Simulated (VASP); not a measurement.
# MgSe (P6_3mc) in VASP: notebook

One crystal, MgSe, is run at these levels: PBE; tasks: single point.

All numbers are computed with VASP 6.6.1; they aren't measurements. Logs are shortened: lines on timing, memory, paths and dates and some standing lists are left out, and cuts for length are marked.

## (1) The crystal as given

It takes space group P6_3mc (No. 186, hexagonal). Conventional cell: a = 4.221 Å, b = 4.221 Å, c = 6.817 Å, α = 90.00°, β = 90.00°, γ = 120.00°. Se (site symmetry 3m) has 4 Mg at 2.57 to 2.58 Å as nearest neighbours. Around Mg (site symmetry 3m) lie 4 Se at 2.57 to 2.58 Å.

The cell comes from a database or a generator and needn't be the stable form of this composition.

## (2) Single point, PBE

Contents of INCAR:

```
SYSTEM = MgSe
ADDGRID = .FALSE. ; ALGO = Normal
EDIFF = 1E-6 ; ENCUT = 400
GGA = PE ; ISIF = 2
ISMEAR = 0 ; LASPH = .TRUE.
LCHARG = .FALSE. ; LREAL = .FALSE.
LWAVE = .FALSE. ; NELM = 100
PREC = Accurate ; SIGMA = 0.05
```

Contents of KPOINTS:

```
k-points
0
G
  2 2 1
  0 0 0
```

Contents of POSCAR:

```
MgSe
1.0
    4.2214672133      0.0000000000      0.0000000000
   -2.1107336067      3.6558978480      0.0000000000
    0.0000000000      0.0000000000      6.8167178300
Se Mg
2 2
Direct
    0.3398470000      0.6634940000      0.3794540000
    0.6468560000      0.3328800000      0.8660730000
    0.3043360000      0.6573610000      1.0093390000
    0.6773910000      0.3425870000      0.4912820000
```

Potentials or basis: VASP PAW PBE potentials, release 64 (Se, Mg).

Run with:

```console
cat potpaw_PBE.64/Se/POTCAR potpaw_PBE.64/Mg/POTCAR > POTCAR
mpirun -np 1 vasp_std > vasp.out
```

OUTCAR:

```text
SYSTEM = MgSe
   EDIFF = 1E-6
   ENCUT = 400
   GGA = PE
   ISIF = 2
   ISMEAR = 0
   LASPH = .TRUE.
   LREAL = .FALSE.
   NELM = 100
   PREC = Accurate

 Found      4 irreducible k-points:

 Following reciprocal coordinates:
            Coordinates               Weight
  0.000000  0.000000  0.000000      1.000000
  0.500000  0.000000  0.000000      1.000000
  0.000000  0.500000  0.000000      1.000000
  0.500000  0.500000  0.000000      1.000000
   k-points           NKPTS =      4   k-points in BZ     NKDIM =      4   number of bands    NBANDS=     12
   number of dos      NEDOS =    301   number of ions     NIONS =      4
   total plane-waves  NPLWV =  37632
   dimension x,y,z NGX =    28 NGY =   28 NGZ =   48
   dimension x,y,z NGXF=    56 NGYF=   56 NGZF=   96
   ions per type =               2   2
   NGX,Y,Z   is equivalent  to a cutoff of  11.03, 11.03, 11.71 a.u.
   NGXF,Y,Z  is equivalent  to a cutoff of  22.05, 22.05, 23.41 a.u.
 SYSTEM =  MgSe
   PREC   = accura    normal or accurate (medium, high low for compatibility)
   ISTART =      0    job   : 0-new  1-cont  2-samecut
   ICHARG =      2    charge: 1-file 2-atom 10-const
   ISPIN  =      1    spin polarized calculation?
   LNONCOLLINEAR =      F non collinear calculations
   LSORBIT =      F    spin-orbit coupling
   LASPH  =      T    aspherical Exc in radial PAW
   ENCUT  =  400.0 eV  29.40 Ry    5.42 a.u.   6.88  6.88 11.12*2*pi/ulx,y,z
   NELM   =    100;   NELMIN=  2; NELMDL= -5     # of ELM steps
   EDIFF  = 0.1E-05   stopping-criterion for ELM
   LREAL  =      F    real-space projection
   EDIFFG = 0.1E-04   stopping-criterion for IOM
   NSW    =      0    number of steps for IOM
   IBRION =     -1    ionic relax: 0-MD 1-quasi-New 2-CG
   NFREE  =      0    steps in history (QN), initial steepest desc. (CG)
   ISIF   =      2    stress and relaxation
   ISYM   =      2    0-nonsym 1-usesym 2-fastsym
   POTIM  = 0.5000    time-step for ionic-motion
   TEBEG  =    0.0;   TEEND  =   0.0 temperature during run
   PSTRESS=    0.0 pullay stress
   NELECT =      16.0000    total number of electrons
   NUPDOWN=      -1.0000    fix difference up-down
   EMIN   =  10.00;   EMAX   =-10.00  energy-range for DOS
   EFERMI =   0.00;   METHOD = LEGACY
   ISMEAR =     0;   SIGMA  =   0.05  broadening in eV -4-tet -1-fermi 0-gaus
   EFERMI_NEDOS =   21; number of points for ismear=-14 and -15
   IALGO  =     38    algorithm
   IMIX   =      4    mixing-type and parameters
     AMIX     =   0.40;   BMIX     =  1.00
     AMIX_MAG =   1.60;   BMIX_MAG =  1.00
  volume/ion in A,a.u.               =      26.30       177.49
  Fermi-wavevector in a.u.,A,eV,Ry     =   0.873851  1.651338 10.389613  0.763615
  Thomas-Fermi vector in A             =   1.993299
   LORBIT       =      0    0 simple, 1 ext, 2 COOP (PROOUT), +10 PAW based schemes
   GGA     = PE    functional components
   LHFCALC =     F    Hartree Fock is set to
   AEXX    =    0.0000 exact exchange contribution
   IVDW    =     0    specifies the selected vdW correction
   LEPSILON=     F    determine dielectric tensor
   LRPA    =     F    only Hartree local field effects (RPA)
 non-spin polarized calculation
 Gauss-broadening in eV      SIGMA  =   0.05
  energy-cutoff  :      400.00
  volume of cell :      105.20
 maximum number of plane-waves:      1910
 NGX is ok and might be reduce to    28
   NGX = 13   NGY = 13   NGZ = 23

 number of electron      16.0000001 magnetization

 Free energy of the ion-electron system (eV)
  ---------------------------------------------------
  ext. energy  EPLUGINS =         0.00000000
  ---------------------------------------------------
  free energy    TOTEN  =       -14.30732198 eV

  energy without entropy =      -14.30732198  energy(sigma->0) =      -14.30732198

 E-fermi :   1.2438     XC(G=0):  -8.1157

 val. band max:        0.9758794555   @ k =   0.0000   0.0000   0.0000
 cond. band min:       3.4298679025   @ k =   0.0000   0.0000   0.0000
 fundamental gap:      2.4539884471
 Fermi energy:         1.2438356972

 k-point     1 :       0.0000    0.0000    0.0000
  band No.  band energies     occupation
      1     -10.8699      2.00000
      2     -10.1418      2.00000
      3      -2.4933      2.00000
      4       0.1929      2.00000
      5       0.2991      2.00000
      6       0.8005      2.00000
      7       0.8712      2.00000
      8       0.9759      2.00000
      9       3.4299      0.00000
     10       4.7609      0.00000
     11       7.4640      0.00000
     12       7.6461      0.00000

 k-point     2 :       0.5000    0.0000    0.0000
  band No.  band energies     occupation
      1     -10.3788      2.00000
      2      -9.9112      2.00000
      3      -2.3530      2.00000
      4      -1.5825      2.00000
      5      -1.1931      2.00000
      6      -0.4155      2.00000
      7      -0.0805      2.00000
      8       0.5404      2.00000
      9       4.9707      0.00000
     10       5.4186      0.00000
     11       5.7812      0.00000
     12       7.5620      0.00000

 k-point     3 :       0.0000    0.5000    0.0000
  band No.  band energies     occupation
      1     -10.3790      2.00000
      2      -9.9204      2.00000
      3      -2.2605      2.00000
      4      -1.5560      2.00000
      5      -1.1755      2.00000
      6      -0.4638      2.00000
      7      -0.1291      2.00000
      8       0.4750      2.00000
      9       4.9116      0.00000
     10       5.4647      0.00000
     11       5.8789      0.00000
     12       7.5355      0.00000

 k-point     4 :       0.5000    0.5000    0.0000
  band No.  band energies     occupation
      1     -10.3640      2.00000
      2      -9.9313      2.00000
      3      -2.2720      2.00000
      4      -1.6359      2.00000
      5      -1.0891      2.00000
      6      -0.4100      2.00000
      7      -0.2595      2.00000
      8       0.5102      2.00000
      9       4.9261      0.00000
     10       5.5715      0.00000
     11       6.0768      0.00000
     12       7.5645      0.00000

------------------------ aborting loop because EDIFF is reached ----------------------------------------

  FORCE on cell =-STRESS in cart. coord.  units (eV):
  Direction    XX          YY          ZZ          XY          YZ          ZX
  --------------------------------------------------------------------------------------
  -------------------------------------------------------------------------------------
  Total        2.7268922      2.0732068     -0.6013584     -0.1010950     -0.0602821      0.0971974
  in kB       41.5284540     31.5733327     -9.1582222     -1.5395987     -0.9180502      1.4802408
  external PRESSURE =      21.3145215 kB  Pullay stress =       0.0000000 kB

 VOLUME and BASIS-vectors are now :
 -----------------------------------------------------------------------------
  energy-cutoff  :      400.00
  volume of cell :      105.20
      direct lattice vectors                 reciprocal lattice vectors
     4.221467213  0.000000000  0.000000000     0.236884464  0.136765309  0.000000000
    -2.110733607  3.655897848  0.000000000     0.000000000  0.273530619  0.000000000
     0.000000000  0.000000000  6.816717830     0.000000000  0.000000000  0.146698165

 POSITION                                       TOTAL-FORCE (eV/Angst)
 -----------------------------------------------------------------------------------
      0.03419      2.42567      2.58663        -0.119288      0.235308      0.007164
      2.02806      1.21698      5.90378        -0.020368     -0.121029      0.464806
     -0.10277      2.40324      0.06366         0.095970      0.122609     -0.632327
      2.13647      1.25246      3.34893         0.043686     -0.236888      0.160357
 -----------------------------------------------------------------------------------
    total drift:                                0.000047     -0.000079     -0.000048

  FREE ENERGIE OF THE ION-ELECTRON SYSTEM (eV)
  ---------------------------------------------------
  free  energy   TOTEN  =       -14.3073219812 eV

  energy  without entropy=      -14.3073219812  energy(sigma->0) =      -14.30732198
```

Run time: 12 s. Hardware: 1 thread of Intel Xeon Platinum 8259CL at 2.50GHz (Skylake/Cascade Lake), shared host; peak memory 0.17 GiB.

The run converged, but some of its settings lie outside the range that counts as converged, so its numbers aren't taken as properties of the crystal.

Results:

```yaml
Free_energy: -14.3073 eV
Pressure: 2.1 GPa
Largest_force: 0.651 eV/Å
Band_gap_on_the_k_mesh: 2.45 eV, direct
```

Caveat: the k mesh is coarse (spacing up to 0.92 Å⁻¹), so the values aren't converged.

## (3) Single point, PBE

Edit INCAR of step 2 so:

```diff
@@ -2,3 +2,3 @@
 ADDGRID = .FALSE. ; ALGO = Normal
-EDIFF = 1E-6 ; ENCUT = 400
+EDIFF = 1E-6 ; ENCUT = 300
 GGA = PE ; ISIF = 2
```

Contents of KPOINTS:

```
k-points
0
G
  2 2 2
  0 0 0
```

Contents of POSCAR:

```
MgSe
1.0
    4.2214672133      0.0000000000      0.0000000000
   -2.1107336067      3.6558978480      0.0000000000
    0.0000000000      0.0000000000      6.8167178300
Se Mg
2 2
Direct
    0.3333333333      0.6666666667      0.3766877600
    0.6666666667      0.3333333333      0.8766877600
    0.3333333333      0.6666666667      0.9983122400
    0.6666666667      0.3333333333      0.4983122400
```

Potentials or basis: VASP PAW PBE potentials, release 64 (Se, Mg).

Run with:

```console
cat potpaw_PBE.64/Se/POTCAR potpaw_PBE.64/Mg/POTCAR > POTCAR
mpirun -np 1 vasp_std > vasp.out
```

Wall time 6.8 s (1 thread of Intel Xeon Platinum 8259CL at 2.50GHz (Skylake/Cascade Lake), shared host); peak memory 0.14 GiB.

These settings aren't checked as converged: the numbers below hold their error.

What came out:

| Property | Result |
| --- | --- |
| Free energy | -14.2596 eV |
| Pressure | 2.5 GPa |
| Largest force | 0.040 eV/Å |
| Band gap on the k mesh | 2.61 eV, direct |

Caveat: the k mesh is coarse (spacing up to 0.86 Å⁻¹), so the values aren't converged.

## (4) Single point, PBE

INCAR is that of step 3.

KPOINTS is that of step 3.

Contents of POSCAR:

```
MgSe
1.0
    4.2214672133      0.0000000000      0.0000000000
   -2.1107336067      3.6558978480      0.0000000000
    0.0000000000      0.0000000000      6.8167178300
Se Mg
2 2
Direct
    0.3398470000      0.6634940000      0.3794540000
    0.6468560000      0.3328800000      0.8660730000
    0.3043360000      0.6573610000      1.0093390000
    0.6773910000      0.3425870000      0.4912820000
```

Potentials or basis: VASP PAW PBE potentials, release 64 (Se, Mg).

Run with:

```console
cat potpaw_PBE.64/Se/POTCAR potpaw_PBE.64/Mg/POTCAR > POTCAR
mpirun -np 1 vasp_std > vasp.out
```

OUTCAR:

```text
SYSTEM = MgSe
   EDIFF = 1E-6
   ENCUT = 300
   GGA = PE
   ISIF = 2
   ISMEAR = 0
   LASPH = .TRUE.
   LREAL = .FALSE.
   NELM = 100
   PREC = Accurate

 Found      8 irreducible k-points:

 Following reciprocal coordinates:
            Coordinates               Weight
  0.000000  0.000000  0.000000      1.000000
  0.500000  0.000000  0.000000      1.000000
  0.000000  0.500000  0.000000      1.000000
  0.500000  0.500000  0.000000      1.000000
[... 170 lines left out ...]

  FORCE on cell =-STRESS in cart. coord.  units (eV):
  Direction    XX          YY          ZZ          XY          YZ          ZX
  --------------------------------------------------------------------------------------
  -------------------------------------------------------------------------------------
  Total        2.7769028      2.1430940      0.1397059     -0.0947992     -0.0589180      0.0956393
  in kB       42.2900758     32.6376599      2.1276129     -1.4437179     -0.8972750      1.4565125
  external PRESSURE =      25.6851162 kB  Pullay stress =       0.0000000 kB

 VOLUME and BASIS-vectors are now :
 -----------------------------------------------------------------------------
  energy-cutoff  :      300.00
  volume of cell :      105.20
      direct lattice vectors                 reciprocal lattice vectors
     4.221467213  0.000000000  0.000000000     0.236884464  0.136765309  0.000000000
    -2.110733607  3.655897848  0.000000000     0.000000000  0.273530619  0.000000000
     0.000000000  0.000000000  6.816717830     0.000000000  0.000000000  0.146698165

 POSITION                                       TOTAL-FORCE (eV/Angst)
 -----------------------------------------------------------------------------------
      0.03419      2.42567      2.58663        -0.109899      0.225380     -0.003581
      2.02806      1.21698      5.90378        -0.028413     -0.111072      0.491769
     -0.10277      2.40324      0.06366         0.105339      0.119714     -0.642515
      2.13647      1.25246      3.34893         0.032973     -0.234023      0.154327
 -----------------------------------------------------------------------------------
    total drift:                                0.000237     -0.000119     -0.000673

  FREE ENERGIE OF THE ION-ELECTRON SYSTEM (eV)
  ---------------------------------------------------
  free  energy   TOTEN  =       -14.1997745440 eV

  energy  without entropy=      -14.1997745440  energy(sigma->0) =      -14.19977454
```

Wall time 8.4 s (1 thread of Intel Xeon Platinum 8259CL at 2.50GHz (Skylake/Cascade Lake), shared host); peak memory 0.14 GiB.

The run converged, but some of its settings lie outside the range that counts as converged, so its numbers aren't taken as properties of the crystal.

Results:

```
Free energy            : -14.1998 eV
Pressure               : 2.6 GPa
Largest force          : 0.662 eV/Å
Band gap on the k mesh : 2.44 eV, direct
```

Caveat: the k mesh is coarse (spacing up to 0.86 Å⁻¹), so the values aren't converged.

## (5) The reference run

An earlier run on the cell as given: functional PBE; potentials or basis VASP PAW PBE potentials, release 64 (Se, Mg); cutoff 520 eV; k mesh 7 × 7 × 4; occupations fermi-dirac, width 0.05 eV; no spin polarisation.

* Pressure: 1.1 GPa
* Largest force: 0.010 eV/Å
* Band gap on the k mesh: 2.66 eV, direct
